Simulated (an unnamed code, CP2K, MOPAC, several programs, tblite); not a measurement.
Many methods on one cell: ZrP₂ (Pnma)

ZrP₂ (started from an entry of an open crystallographic database), relaxed with r2SCAN in the unnamed code, was computed with several methods. The symmetry is Pnma (No. 62, orthorhombic); a = 6.518 Å, b = 3.530 Å, c = 8.791 Å in the conventional setting, 16.86 Å³ an atom. Around Zr lie 9 P at 2.71–2.82 Å; around P lie 5 Zr at 2.71–2.82 Å and 2 P at 2.77 Å; around P lie 4 P at 2.36–2.77 Å and 4 Zr at 2.72–2.76 Å. The values are computed, spin-unpolarised, and not measurements.

```
Zr P
1.0
     6.51846    0.00000    0.00000
     0.00000    3.52991    0.00000
     0.00000    0.00000    8.79141
Zr P
4 8
Direct
  0.28206 0.25000 0.16252
  0.21794 0.75000 0.66252
  0.78206 0.25000 0.33748
  0.71794 0.75000 0.83748
  0.90269 0.25000 0.64554
  0.59731 0.75000 0.14554
  0.40269 0.25000 0.85446
  0.09731 0.75000 0.35446
  0.89293 0.25000 0.03954
  0.60707 0.75000 0.53954
  0.39293 0.25000 0.46046
  0.10707 0.75000 0.96046
```

Gaps and times are for a single point on this cell; volume and bulk modulus come from each method's own relaxation or energy curve at fixed shape, which is too stiff where a cell has free coordinates or axes. Times are rough, from shared hosts (Arm Neoverse V1), and each method has its own mesh and cell size. A double dagger marks a value from a curve with shape and coordinates held. PM7 (MOPAC): levels, charges or heat of formation failed a check of plausibility, so no values are given. PM7 (MOPAC), GFN1-xTB (tblite), GFN2-xTB (tblite) treat a cluster of cells at its zone centre, which samples few k points: where these miss a band edge, the gap comes out too large for that reason alone. Gaps from k meshes are read at a limited set of points (mesh, symmetry points, PBE's band edges), so each method's own least gap may be somewhat smaller. xTB and the PM methods were fitted mostly to molecules, and can miss a solid's gap by electronvolts. Minimal bases can be far off for gaps. d marks a direct gap, i an indirect one (no mark: not told apart), a dash a value that wasn't computed or didn't pass its checks.

| method | kind | gap (eV) | own volume (Å³/atom) | bulk modulus (GPa) | atoms computed | processor time |
| --- | --- | --- | --- | --- | --- | --- |
| light PBE (260 eV and a coarse mesh) | light plane-wave | overlap 0.43 | – | – | 12 | 7.8 s |
| GFN1-xTB (tblite) | tight binding | 0 | 16.79‡ | 120‡ | 72 | – |
| GFN2-xTB (tblite) | tight binding | 0.16 | – | – | 72 | – |
| PBE/SZV (CP2K) | small basis | overlap 0.33 | 18.10‡ | 127‡ | 12 | – |
| PBE | semilocal | overlap 0.40 | 16.80 | 132‡ | 12 | 45 s |
| PM7 (MOPAC) | semi-empirical | – | – | – | 72 | – |
| r2SCAN | semilocal | overlap 0.46 | 16.86 | 137‡ | 12 | 89 s |
| PBE/DZVP (CP2K) | small basis | overlap 0.40 | 16.83‡ | 133‡ | 12 | – |

Volumes against r2SCAN's: PBE -0.3 %.

With PBE and r2SCAN the bands overlap or touch, or nearly. Semilocal functionals can close a real gap, so this doesn't show a metal; small gaps of other methods may in turn close between the points read or with spin-orbit coupling, and the solid may be a semimetal.
